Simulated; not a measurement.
# Bi2Pd (001): surface energy and levels, part 2 of 2

Aim: for Bi2Pd, compute energy, relaxation and work function or band edges of the (001) face.

DFT PBE+D3(BJ), scalar-relativistic, plane waves, PAW. The steps go on from the part before.

## Step 7: All atoms of the slab relaxed

input.yaml reads:

```yaml
crystal:
  lattice:
    - [3.3666695334, 0.0, 0.0]
    - [0.0, 3.3666695334, 0.0]
    - [0.0, 0.0, 24.9024882169]
  atoms:
    - { symbol: Bi, position: [0.0, 0.0, 0.3011747234] }
    - { symbol: Pd, position: [0.5, 0.5, 0.3723684307] }
    - { symbol: Bi, position: [0.0, 0.0, 0.443562138] }
    - { symbol: Bi, position: [0.5, 0.5, 0.556437862] }
    - { symbol: Pd, position: [0.0, 0.0, 0.6276315693] }
    - { symbol: Bi, position: [0.5, 0.5, 0.6988252766] }
basis:
  ecutwfc: 420
kpoints:
  mp_grid: { grid: [10, 10, 1] }
hamiltonian:
  xc: pbe
  dispersion: d3bj
scf:
  occupations: { method: gaussian, width: 0.1 }
output:
  forces: true
  eigenvalues: true
  write_density: true
  write_potential: true
  elf: true
  volumetric_format: npy
relax:
  adjacent_minimum: "off"
  f_tol: 0.02
  max_steps: 60
efield:
  axis: 3
  dipole_correction: true
  ramp_width: 0.04
```

Command:

```sh
$ dft run input.yaml --threads 2 --pin off --max-ram 5632MiB --backend cpu --events-out ev --progress --plain --runs-dir out
```

What it wrote:

```text
Warning: RAYON_NUM_THREADS=2 ignored (pool sized by the plan → 2); use --threads N
Engine: dft, aarch64-unknown-linux-gnu
Pseudopotentials: kind: paw
Pseudopotential: Bi, paw, valence charge 15, recommended cutoff 420 eV (normal), Bi.paw
Pseudopotential: Pd, paw, valence charge 18, recommended cutoff 420 eV (normal), Pd.paw
Functional definition: PBE
  parameter kappa = 0.804
  parameter beta = 0.06672455060314922
  exchange = pbe_x(kappa = kappa, mu = beta*pi^2/3)
  correlation = pbe_c(beta = beta)
Crystal: 6 atoms, lattice volume = 282.256 Å³
Basis set: ecut = 420 eV, 5547 PW (Γ), exchange–correlation on 48×48×360 points (8 copies of the dense FFT grid, shifted against one another)
Bands: 58, of which v1, the nominal top of the filled ones, is band 48 counted from 1 (47 counted from 0)
Symmetry: 8 space group operations
k-points: 21 of 100
Non-local potential: Bi, projectors of the file, l = 0: 2, l = 1: 2, l = 2: 2, l = 3: 2
Non-local potential: Pd, projectors of the file, l = 0: 2, l = 1: 2, l = 2: 2, l = 3: 1
PAW form: soft (Blöchl's): semilocal exchange-correlation on the pseudo side does not see the compensation charge
PAW one-centre angular grid: Bi, 590 points (default); XC on 64 Gauss nodes
PAW one-centre angular grid: Pd, 590 points (default); XC on 64 Gauss nodes
Initial density: superposition of atomic densities (neutral atoms: chi_scale 0, normalization atom), corrected by the library's trained network
Initial wavefunctions: pseudopotential atomic-orbital guess
Functional: x = pbe(κ = 0.804, μ = 0.2195149727645171), c = pbe(β = 0.06672455060314922)
SCF iter   1: F=—  HF=-63535.691813 eV  |F-HF|=—  |Δ(HF+E_count)|=         —  Δρ=1.84e-3  dr2=5.67e-2  ethr=1.77e-3  p=0.000 e·Å  D=2.91e-14 V/Å  ΔV_dip=-0.00 eV  dr2_dipole=3.33e-8  V_vac-E_F(+/−)=3.74/3.74 eV  ⟨swp⟩=11.4  Hψ=5878  notcnv=0
efield: sawtooth ramp at fractional position 0.9800 (placed from the atoms, in the widest stretch of the axis that holds none; the zero of the levels goes with the place), width 0.0400; the density the first Hamiltonian is built on has a dipole p = 0.000 e·Å; the dipole correction subtracts the counter field D = 2.91e-14 V/Å, which shifts the + side's vacuum level by -0.00 eV against the − side's; the planar-averaged density in the ramp window peaks in size at 7.7e-5 e/Å³
preconditioner: auto → LDOS  [metal: Δε(μ)=0.037 eV  Ē_g=16.781 eV  σ=0.100 eV  W_gap=0.20  n_scr=62 (ndim 8)  ℏωp=19.8 eV  f_vac=0.460  D(μ)=4.54/eV (n_scr^D=12)  β→1.0]
SCF iter   2: F=—  HF=-63535.689762 eV  |F-HF|=—  |Δ(HF+E_count)|=   2.05e-3  Δρ=1.30e-3  dr2=9.27e-3  ethr=5.90e-5  p=-0.000 e·Å  D=-1.70e-5 V/Å  ΔV_dip=0.00 eV  dr2_dipole=9.40e-9  V_vac-E_F(+/−)=3.68/3.68 eV  ⟨swp⟩=2.0  Hψ=2351  notcnv=0  defer=50
SCF iter   3: F=—  HF=-63535.688036 eV  |F-HF|=—  |Δ(HF+E_count)|=   1.73e-3  Δρ=5.57e-4  dr2=2.55e-3  ethr=9.66e-6  p=-0.000 e·Å  D=-8.43e-6 V/Å  ΔV_dip=0.00 eV  dr2_dipole=4.03e-9  V_vac-E_F(+/−)=3.68/3.68 eV  ⟨swp⟩=2.0  Hψ=2030  notcnv=0  defer=49
SCF iter   4: F=—  HF=-63535.687684 eV  |F-HF|=—  |Δ(HF+E_count)|=   3.52e-4  Δρ=1.56e-4  dr2=3.72e-4  ethr=2.66e-6  p=-0.000 e·Å  D=-3.79e-6 V/Å  ΔV_dip=0.00 eV  dr2_dipole=3.88e-10  V_vac-E_F(+/−)=3.69/3.69 eV  ⟨swp⟩=2.7  Hψ=1992  notcnv=0  defer=45
SCF iter   5: F=—  HF=-63535.687659 eV  |F-HF|=—  |Δ(HF+E_count)|=   2.49e-5  Δρ=6.71e-5  dr2=1.80e-5  ethr=3.88e-7  p=-0.000 e·Å  D=-8.42e-7 V/Å  ΔV_dip=0.00 eV  dr2_dipole=3.91e-11  V_vac-E_F(+/−)=3.69/3.69 eV  ⟨swp⟩=2.5  Hψ=1890  notcnv=0  defer=45
iter 6 did not close the SCF: its close was put off until two iterations running show no level that it waits for move by more than its bar (scf_convergence_deferred on its scf_iter line)
SCF iter   6: F=-63535.687657 eV  HF=-63535.687657 eV  |F-HF|=5.75e-7  |Δ(HF+E_count)|=   2.09e-6  Δρ=1.72e-5  dr2=1.86e-6  ethr=1.04e-8  p=-0.000 e·Å  D=-2.62e-7 V/Å  ΔV_dip=0.00 eV  dr2_dipole=1.21e-11  V_vac-E_F(+/−)=3.69/3.69 eV  ⟨swp⟩=21.8  Hψ=13858  notcnv=0
iter 7 did not close the SCF: its close was put off until two iterations running show no level that it waits for move by more than its bar (scf_convergence_deferred on its scf_iter line)
SCF iter   7: F=-63535.687658 eV  HF=-63535.687658 eV  |F-HF|=5.15e-8  |Δ(HF+E_count)|=   6.24e-7  Δρ=4.77e-6  dr2=7.96e-8  ethr=1.94e-9  p=-0.000 e·Å  D=-1.72e-8 V/Å  ΔV_dip=0.00 eV  dr2_dipole=4.07e-13  V_vac-E_F(+/−)=3.69/3.69 eV  ⟨swp⟩=13.3  Hψ=10426  notcnv=0
iter 8 did not close the SCF: its close was put off until two iterations running show no level that it waits for move by more than its bar (scf_convergence_deferred on its scf_iter line)
SCF iter   8: F=-63535.687658 eV  HF=-63535.687658 eV  |F-HF|=3.70e-9  |Δ(HF+E_count)|=   7.52e-8  Δρ=1.76e-6  dr2=1.31e-8  ethr=8.29e-11  p=-0.000 e·Å  D=-9.89e-11 V/Å  ΔV_dip=0.00 eV  dr2_dipole=7.71e-16  V_vac-E_F(+/−)=3.69/3.69 eV  ⟨swp⟩=10.3  Hψ=9441  notcnv=0
SCF iter   9: F=-63535.687658 eV  HF=-63535.687658 eV  |F-HF|=2.04e-10  |Δ(HF+E_count)|=   1.11e-8  Δρ=4.78e-7  dr2=8.88e-10  ethr=1.36e-11  p=-0.000 e·Å  D=-7.28e-9 V/Å  ΔV_dip=0.00 eV  dr2_dipole=2.70e-14  V_vac-E_F(+/−)=3.69/3.69 eV  ⟨swp⟩=8.3  Hψ=8368  notcnv=0
SCF 1 converged in 9 iterations: F = -63535.687658 eV  dr2 = 8.88e-10
relax step   1: F+E_penalty+E_count = -63535.68765780 eV  Δ(F+E_penalty+E_count) = +0.000e0 eV  max|allowed force component| = 3.856e-2 eV/Å  Δτ_max = 0.0000 Å  (9 SCF iters, dr2 threshold 1.00e-5 eV, accepted)
[... 17 lines left out ...]
relax step   2: F+E_penalty+E_count = -63535.68696556 eV  Δ(F+E_penalty+E_count) = +6.922e-4 eV  max|allowed force component| = 4.987e-2 eV/Å  Δτ_max = 0.0659 Å  (9 SCF iters, rejected (line search))
[... 10 lines left out ...]
relax step   3: F+E_penalty+E_count = -63535.68913737 eV  Δ(F+E_penalty+E_count) = -1.480e-3 eV  max|allowed force component| = 7.398e-4 eV/Å  Δτ_max = 0.0322 Å  (7 SCF iters, accepted)
WARN: The output density's exchange-correlation potential varies sharply where the density is thin. Do not read a vacuum level from v_tot or v_xc, or from such a field of the output density. On a cell that repeats whose density bears no net charge and no dipole along the vacuum's axis use v_es (v_loc + v_h of the components); under efield.dipole_correction with no amplitude use v_es + v_field, which holds any external_charges[].barrier, or the levels of the report's work_function block, which leave it out; under a non-zero efield.amplitude the vacuum is tilted and has no level; on a cell that repeats and bears such a dipole with no correction it is tilted too, and efield.dipole_correction with no amplitude gives each side of its ramp a level where efield: is served; in a cell that repeats whose density bears a net charge (total_charge, or a fill off its count) it is curved and has none; of a slab under crystal.periodic whose density bears no net charge use v_es, which has a level on each side, short of where the two are joined; of another it falls or rises all the way out and has none; of a slab beside external_charges read slab_vacuum_level instead, which it has where they leave it neutral. The grid or the basis barely resolves most such structure, and the values can differ between equally converged runs; as a rule a tighter scf.convergence.dr2_threshold does not remove it. Where the density itself ripples (under the LDA too) a higher basis.ecutwfc lessens it. The files hold the spikes' plane waves up to the density's cutoff. Files: v_tot_of_output_density and the like, and their columns of v_z.tsv (output.write_potential); v_xc_of_output_density and the like, and their columns of v_comp_z.tsv (output.write_potential_components). Measured: with its Gaussian average of σ = 0.25 Å subtracted twice, the exchange-correlation potential is over 0.1 eV at 872 of the grid points where the equally averaged density (valence and model cores) is under 1e-3 e/Å³, and 0.454 eV at the most among them, at an averaged density of 7.9e-8 e/Å³. The input density's (outcome.potential() and, of a run that writes arrays, v_tot and v_xc) is over 0.1 eV, so measured, at 23 points of its own thin density, 0.129 eV at the most. See output.write_potential in the manual, Limitations
SCF converged after 7 iterations
Free energy (F): -63535.689137 eV
Harris-Foulkes:  -63535.689137 eV  (|F-HF|=2.02e-9)
Internal energy: -63535.666719 eV  (E = F + TS)
E sigma→0 (E₀):  -63535.677928 eV
Entropy (-TS):   -0.022418 eV (-3.736 meV/atom)
Fermi energy:    5.775098 eV
Dipole field:    D = 0.000000 V/Å  (p = 0.000000 e·Å, saw-weighted, corrected)
Work function:   Φ+ = 3.6836 eV   Φ− = 3.6836 eV
Levels:          The Fermi level and band energies are counted from a zero that moves with the ramp; work functions are not
--- Per-component energies (eV) ---
  E_band       = -1510.152351
  E_kinetic    = 2241.304016
  E_local      = -91920.266203  (includes V_loc(G=0)·N_el)
  E_nonlocal   = 2676.531354
  E_hartree    = 44150.672037
  E_xc         = -944.079190
  E_vxc        = -1002.345556  (∫ρ·V_xc dr)
  E_paw        = -50155.513689  (= ΣΔE_a)
  E_vpaw       = -1806.698882  (= ΣTr[D̂ρ^β])
  E_aug_tail   = -0.001375  (compensation charges beyond the density's cutoff)
  E_efield     = 0.000000  (sawtooth field / dipole correction)
  E_vefield    = 0.000000  (∫n·V_field dr)
  E_ewald      = 30418.524817
  E_disp       = -2.838487  (pairwise vdW)
  E_smearing   = -0.022418  (= −TS)
  E_closure    = 0.000000  (closes the sum)
  Σ components = -63535.689137   (vs F -63535.689137, Δ=0.00e0)
--- Forces (eV/Å), atoms counted from 1 ---
  atom   1  Bi     0.00000000     0.00000000     0.00073972
  atom   2  Pd    -0.00000000     0.00000000    -0.00035570
  atom   3  Bi     0.00000000     0.00000000    -0.00055273
  atom   4  Bi     0.00000000     0.00000000     0.00055267
  atom   5  Pd     0.00000000     0.00000000     0.00035559
  atom   6  Bi     0.00000000     0.00000000    -0.00073982
  max |Σ_I F_I| component: 2.67e-7 eV/Å
--- Band table (eV; the first three rows and the last of 21) ---
  k-point 0: bands = ["-79.0045", "-79.0045", "-44.7609", "-44.7609", "-44.7500", "-44.7500", "-44.7500", "-44.7500", "-17.6364", "-17.6150", "-17.5374", "-17.5191", "-17.5091", "-17.5091", "-17.4540", "-17.4540", "-17.4011", "-17.4011", "-17.3986", "-17.3944", "-17.3928", "-17.3839", "-17.3103", "-17.3103", "-17.3100", "-17.3100", "-17.2764", "-17.2764", "-7.8707", "-7.2201", "-6.7173", "-6.0953", "-0.1839", "0.8797", "1.7916", "1.7916", "2.5207", "2.5207", "2.5474", "2.5474", "2.9128", "3.1093", "3.1093", "3.3704", "3.8650", "6.1012", "7.3242", "7.3242", "8.0103", "8.0103", "8.6728", "9.0792", "9.3083", "9.3083", "9.8536", "10.1755", "10.1755", "11.1065"]
[... 3 lines left out ...]
--- Relaxed structure (3 steps of the walk, 2 accepted, 0 SCFs on fresh bases) ---
  F+E_penalty+E_count = -63535.68913737 eV   max|allowed force component| = 7.398e-4 eV/Å
  atoms:
    - { symbol: Bi, position: [2.1452171707979893e-35, 0.0, 0.3024674087022985] }
    - { symbol: Pd, position: [0.5, 0.5, 0.37334069844264] }
    - { symbol: Bi, position: [2.1452171707979893e-35, 0.0, 0.4443333954027656] }
    - { symbol: Bi, position: [0.5, 0.5, 0.555666604884516] }
    - { symbol: Pd, position: [-2.8602895610639857e-35, 0.0, 0.6266593014145605] }
    - { symbol: Bi, position: [0.5, 0.5, 0.697532591153219] }
```

It took 79 s on 2 threads of Arm Neoverse V2, shared host; peak memory 0.65 GiB.

Step by step:

```csv
step,E - E(step 1) (eV/cell),largest force component (eV/Å)
1,0.0000,0.0386
2,0.0007,0.0499
3,-0.0015,0.0007
```

Step 1 is the start. Step 2 was tried and not accepted.

Read from this run: work function 3.68 eV.

Plane-averaged electrostatic potential energy of an electron across the slab, counted from the Fermi level:

z (Å), V (eV) and a bar:
```
     1.66       3.68 ##############################
     2.21       3.68 ##############################
     2.49       3.68 ##############################
     3.04       3.68 ##############################
     3.32       3.68 ##############################
     3.87       3.68 ##############################
     4.43       3.65 ##############################
     4.70       3.63 ##############################
     5.26       3.49 ##############################
     5.53       3.30 #############################
     6.09       2.24 ############################
     6.64      -2.00 ######################
     6.92      -7.51 ##############
     7.47     -17.30 
     7.75     -16.15 ##
     8.30      -5.79 ################
     8.58      -4.98 ##################
     9.13      -9.93 ###########
     9.68      -7.98 #############
     9.96      -5.39 #################
    10.51      -9.97 ##########
    10.79     -15.50 ###
    11.34     -15.25 ###
    11.90      -3.29 ####################
    12.17      -0.33 ########################
    12.73      -0.33 ########################
    13.00      -3.29 ####################
    13.56     -15.25 ###
    14.11     -15.50 ###
    14.39      -9.97 ##########
    14.94      -5.39 #################
    15.22      -7.98 #############
    15.77      -9.93 ###########
    16.32      -4.98 ##################
    16.60      -5.79 ################
    17.16     -16.15 ##
    17.43     -17.30 
    17.99      -7.51 ##############
    18.26      -2.00 ######################
    18.82       2.24 ############################
    19.37       3.30 #############################
    19.65       3.49 ##############################
    20.20       3.63 ##############################
    20.48       3.65 ##############################
    21.03       3.68 ##############################
    21.58       3.68 ##############################
    21.86       3.68 ##############################
    22.41       3.68 ##############################
    22.69       3.68 ##############################
    23.24       3.68 ##############################
```

Density in a lattice plane of the grid's cell (edges 3.37 and 24.90 Å, at 0.000 of the third edge), which holds Bi and Pd.

Values in e/Å³, 12 rows by 6 columns:
```
0.00 0.00 0.00 0.00 0.00 0.00
0.00 0.00 0.00 0.00 0.00 0.00
0.02 0.02 0.03 0.04 0.03 0.02
0.76 0.40 0.18 0.15 0.18 0.40
0.49 0.30 0.17 0.15 0.17 0.30
0.20 0.15 0.09 0.07 0.09 0.15
2.82 1.11 0.27 0.15 0.27 1.11
2.08 0.87 0.25 0.15 0.25 0.87
0.25 0.17 0.07 0.04 0.07 0.17
0.00 0.00 0.00 0.00 0.00 0.00
0.00 0.00 0.00 0.00 0.00 0.00
0.00 0.00 0.00 0.00 0.00 0.00
```
Columns run along the first of these edges and rows up along the second, over one cell in 6 and 12 even steps from the bottom left corner. Atoms in the plane (fractional): Bi at (0.00, 0.30), Bi at (0.00, 0.44), Pd at (1.00, 0.63).

ELF in the same plane.

Ten even steps from ' ' (0.00) to '@' (0.59):
```
            
            
            
            
  ....::....
::--======--
@@##------##
@@**------**
::::------::
##++--::--++
====**==**==
++++==--==++
++++==--==++
++==**==**==
@@@@**::**@@
--::      ::
            
            
            
            
```
Columns run along the first of these edges and rows up along the second, over one cell in 6 and 20 even steps from the bottom left corner. Atoms in the plane (fractional): Bi at (0.00, 0.30), Bi at (0.00, 0.44), Pd at (1.00, 0.63).

Both are smooth fields of the valence electrons: close to the nuclei they are not physical.

The highest ELF values outside the cores: 0.62 beside Bi, off the lines to its neighbours, 1.6 Å from Bi.

## Step 8: The same system, input altered

input.yaml reads:

```yaml
crystal:
  lattice:
    - [3.3666695334, 0.0, 0.0]
    - [0.0, 3.3666695334, 0.0]
    - [0.0, 0.0, 24.9024882169]
  atoms:
    - { symbol: Bi, position: [0.0, 0.0, 0.3024674087] }
    - { symbol: Pd, position: [0.5, 0.5, 0.3733406984] }
    - { symbol: Bi, position: [0.0, 0.0, 0.4443333954] }
    - { symbol: Bi, position: [0.5, 0.5, 0.5556666049] }
    - { symbol: Pd, position: [0.0, 0.0, 0.6266593014] }
    - { symbol: Bi, position: [0.5, 0.5, 0.6975325912] }
basis:
  ecutwfc: 420
kpoints:
  mp_grid: { grid: [10, 10, 1] }
hamiltonian:
  xc: pbe
  dispersion: d3bj
scf:
  occupations: { method: fixed }
  max_iter: 50
output:
  forces: true
  eigenvalues: true
efield:
  axis: 3
  dipole_correction: true
  ramp_width: 0.04
```

Command:

```sh
$ dft run input.yaml --threads 2 --pin off --max-ram 5632MiB --backend cpu --events-out ev --progress --plain --runs-dir out
```

What it wrote, shortened:

```text
Warning: RAYON_NUM_THREADS=2 ignored (pool sized by the plan → 2); use --threads N
[...]
[... 4 set-up lines as earlier in the session ...]
[...]
Crystal: 6 atoms, lattice volume = 282.256 Å³
Basis set: ecut = 420 eV, 5547 PW (Γ), exchange–correlation on 48×48×360 points (8 copies of the dense FFT grid, shifted against one another)
Bands: 58, of which v1, the nominal top of the filled ones, is band 48 counted from 1 (47 counted from 0)
[... 1 set-up line as earlier in the session ...]
k-points: 21 of 100
[...]
SCF converged after 13 iterations
Stability not checked: this state was not tested for a lower state beside it, because the mixer in use, unlike msr1, does not test its closes by its own steps (another_mixer; see scf.mixing.algorithm and scf.lower_state_search)
Free energy (F): -63535.207264 eV
[...]
E sigma→0 (E₀):  -63535.207264 eV
Fermi energy:    7.326543 eV
Dipole field:    D = -0.000057 V/Å  (p = -0.000090 e·Å, saw-weighted, corrected)
Work function:   Φ+ = 2.1554 eV   Φ− = 2.1540 eV
Levels:          The Fermi level and band energies are counted from a zero that moves with the ramp; work functions are not
[...]
--- Forces (eV/Å), atoms counted from 1 ---
  atom   1  Bi     0.00000000     0.00000000     0.23172536
  atom   2  Pd     0.00000000     0.00000000    -0.09015899
  atom   3  Bi     0.00000000     0.00000000    -0.15403225
  atom   4  Bi     0.00000000     0.00000000     0.15403766
  atom   5  Pd    -0.00000000     0.00000000     0.09015260
  atom   6  Bi     0.00000000     0.00000000    -0.23171810
[...]
--- Band table (eV; the first three rows and the last of 21) ---
[...]
```

Wall time 30 s (2 threads of Arm Neoverse V2, shared host); peak memory 0.61 GiB.

## Step 9: Can this result be trusted?

This run ends as converged, with warnings (band overlap at count, metallic iterate). That alone doesn't make the input a sound one.

Look at the input: scf.occupations.method is fixed; scf.occupations.width is missing. What could go wrong: fixed occupations where they can't hold. The run converged, but that does not make its result sound.

To undo it: set scf.occupations.method to gaussian and scf.occupations.width to 0.1.

```
    run     ending         energy change  gap (eV)  force (eV/Å)  cycles  time
 step 7  converged                     0      0.00          0.00       -  79 s
altered  converged  +78.4 meV/atom (σ→0)      0.00          0.23      13  30 s
```

Changing the smearing moves the energy by +78.4 meV/atom (σ→0 values), and the largest force goes from 0.00 to 0.23 eV/Å.

## Step 10: Surface energy and levels of (001)

The surface energy is (E_slab − N·E_bulk) / 2A, with N = 6 atoms and A = 11.33 Å².

|  | as cut | relaxed |
| --- | --- | --- |
| surface energy, mean of both faces | 0.56 J/m² | 0.56 J/m² |
| work function | 3.69 eV | 3.68 eV |
| dipole along +c (e·Å/cell) | 0.000 | 0.000 |

Spacings of the planes, from the bottom up:

```
plane  atoms  spacing to the next, as cut (Å)  relaxed (Å)  change (%)  rumpling (Å)
    1     Bi                            1.773        1.765        -0.5         0.000
    2     Pd                            1.773        1.768        -0.3         0.000
    3     Bi                            2.811        2.772        -1.4         0.000
    4     Bi                            1.773        1.768        -0.3         0.000
    5     Pd                            1.773        1.765        -0.5         0.000
    6     Bi                                                                   0.000
```

## Step 11: Summary of results

This closing draws on all 2 parts.

| quantity | value |
| --- | --- |
| surface energy, (001), cut with Bi on top | 0.56 J/m² |
| work function, (001), cut with Bi on top | 3.68 eV |

The outermost spacing of (001) contracts by 0.5 %, and relaxation gains 0.001 J/m² a face. Another spacing, gap 3 from the bottom, changes more, by -1.4 %. The runs treat Bi without spin-orbit coupling.
